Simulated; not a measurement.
# Zn as a substitutional atom in several crystals

Calculated with a plane-wave PAW code (scalar-relativistic, PAW set soft_2), not measured. Atoms are relaxed in small periodic supercells at the host's cell. Formation energies are those of the neutral defect, with atoms from and to the elements' standard states and no corrections; they are left out where an element with a U changes, an open 4f shell is known to end too high at times, atoms moved far or the cell holds a carrier in a band. Distances are those to the atoms of the nearest element, out to 1.25 times the shortest (mean and range); atoms of other elements can lie among them. They are left out where the atom moved off its site or the cell is too small to hold the shell. Moments under 0.05 μB aren't shown.

| host | gap of the host (eV) | method | host atoms | formation energy (eV) | moment on the added atom (μB) | nearest element, host → defect (Å) | notes |
| --- | --- | --- | --- | --- | --- | --- | --- |
| GaN (group 186), on Ga | 1.9 | PBEsol | 36 | – | – | 4 N: 1.95 → 2.00 (1.99 to 2.01) | a |
| GaN (group 186), on Ga | 1.7 | PBE | 36 | – | – | 4 N: 1.97 → 2.03 (2.01 to 2.04) | a |
| GaP (group 216), on Ga | 1.6 | PBE | 32 | – | – | 4 P: 2.38 → 2.38 | a |
| GaP (group 216), on Ga | 1.5 | PBEsol | 32 | – | – | 4 P: 2.35 → 2.35 | a |
| In2O3 (group 167), on In | 1.1 | PBEsol | 40 | – | ? | ? | a |
| In2O3 (group 167), on In | 1.0 | PBE | 40 | – | 0.06 | 6 O: 2.22 (2.16 to 2.29) → 2.19 (2.08 to 2.30) | a |
| CdTe (group 216), on Cd | 0.6 | PBEsol | 32 | 0.04 | – | 4 Te: 2.81 → 2.67 | – |
| CdTe (group 216), on Cd | 0.6 | PBE | 32 | 0.07 | – | 4 Te: 2.87 → 2.72 | – |

Notes: a, the neutral cell holds a carrier in a band of the host.

Question: What does the calculation give for the withheld row?

Answer: moment on the added atom (μB): 0.08; nearest element, host → defect (Å): 6 O: 2.19 (2.13 to 2.26) → 2.15 (2.06 to 2.23).

Caveats: atoms kept the symmetry of the start, so a distorted state could lie lower; small cells.

Time and hardware: 44 of the runs behind this took 0.99 s to 2.6 min of wall time each (median 9.8 s), on 8 threads of Arm Neoverse V1 or Arm Neoverse V2. Of these: PBE cell relaxation (4 runs, 2 to 10 atoms), 1.6 to 14 s each; PBEsol cell relaxation (4 runs, 2 to 10 atoms), 1.4 to 11 s each; PBE single point (4 runs, 32 to 40 atoms), 2.4 to 25 s each; PBE phonon run (3 runs), 5.9 s to 2.1 min each; PBE relaxation (7 runs, 32 to 40 atoms), 24 to 89 s each; PBEsol relaxation (7 runs, 32 to 40 atoms), 19 to 84 s each. Each time covers all that its run computed. The machines were shared, so the times are rough. The program was a development build.
